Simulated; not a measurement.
Input and command of a plane-wave DFT calculation:

```yaml
crystal:
  lattice:
    - [2.3233, -6.471455, 0.0]
    - [2.2587, 6.448545, 0.0]
    - [0.0, 0.0, 5.251]
  atoms:
    - { symbol: Tl, position: [0.608, 0.392, 0.25] }
    - { symbol: Tl, position: [0.392, 0.608, 0.75] }
    - { symbol: I, position: [0.8667, 0.1333, 0.25] }
    - { symbol: I, position: [0.1333, 0.8667, 0.75] }
basis:
  ecutwfc: 420
kpoints:
  mp_grid: { grid: [6, 6, 6] }
hamiltonian:
  xc: lda
scf:
  occupations: { method: gaussian, width: 0.05 }
output:
  forces: true
  stress: true
  eigenvalues: true
  write_density: true
  write_potential: true
  elf: true
  volumetric_format: npy
```

```bash
dft run input.yaml --threads 1 --pin off --max-ram 2560MiB --backend cpu --events-out ev --progress --plain --runs-dir out
```

Processor: Arm Neoverse V1, 1 thread, on a host shared with other jobs.

How long does it run, and how much memory does it take?

About 32 s on 1 thread of Arm Neoverse V1, on a shared host, peak memory 0.56 GiB. It solves 36 bands at 80 k points (the mesh reduced by symmetry) with about 3047 plane waves, in 6 SCF iterations.
